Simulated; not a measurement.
## GaSn3 under changes of volume

One of the cells (25.358 Å³/atom); the others are scaled copies at fixed shape and fractional positions:

```xyz
4
Lattice="-2.2724 2.2724 4.9107 2.2724 -2.2724 4.9107 2.2724 2.2724 -4.9107" Properties=species:S:1:pos:R:3 pbc="T T T"
Sn    0.0000    0.0000    4.9107
Sn    2.2724    0.0000    2.4554
Sn    0.0000    2.2724    2.4554
Ga    0.0000    0.0000    0.0000
```

The cell comes from a database or a generator and needn't be the stable form of this composition.

* Program: an electronic-structure code
* Functional: PBE
* Potentials or basis: built-in PAW
* Cutoff: 420 eV (not typed: the program's choice for these potentials)
* k mesh: 8 × 8 × 8
* Occupations: fermi-dirac, width 0.05 eV
* Spin: no spin polarisation

| volume (Å³/atom) | energy over the lowest point (meV/atom) | pressure (GPa) |
| --- | --- | --- |
| 23.837 | 33.41 | 5.2 |
| 24.344 | 19.31 | 3.8 |
| 24.851 | ? | ? |
| 25.358 | 3.21 | 1.5 |
| 25.865 | 0.20 | 0.5 |
| 26.372 | 0.00 | -0.3 |
| 26.880 | 2.30 | -1.1 |

Q: What does the run at 24.851 Å³/atom give?

A: Energy over the lowest point 9.42 meV/atom; pressure 2.6 GPa.

Worked out: A Birch-Murnaghan fit of order 3 (a polynomial in V^(-2/3)) to the other rows has its minimum at 26.15 Å³/atom with B0 = V·E''(V) = 43 GPa and B' = 5.9 at fixed shape and positions, which overstates the stiffness. It gives 9.42 meV/atom at 24.851 Å³/atom, against the run's 9.42, and -dE/dV = 2.5 GPa, against 2.6.

Energies are extrapolated to zero smearing.

Cost: 7 timed runs behind this (PBE single point; inputs of 4 atoms) took 5.4 to 8.2 s of wall time each (median 5.9 s), on 2 threads of Intel Xeon Platinum 8259CL (Skylake/Cascade Lake). Launch command: `dft run input.yaml --threads 2 --pin off --max-ram 5120MiB --backend cpu --events-out ev --progress --plain --runs-dir out`. The hosts were shared, so the times are rough. The program was a development build.
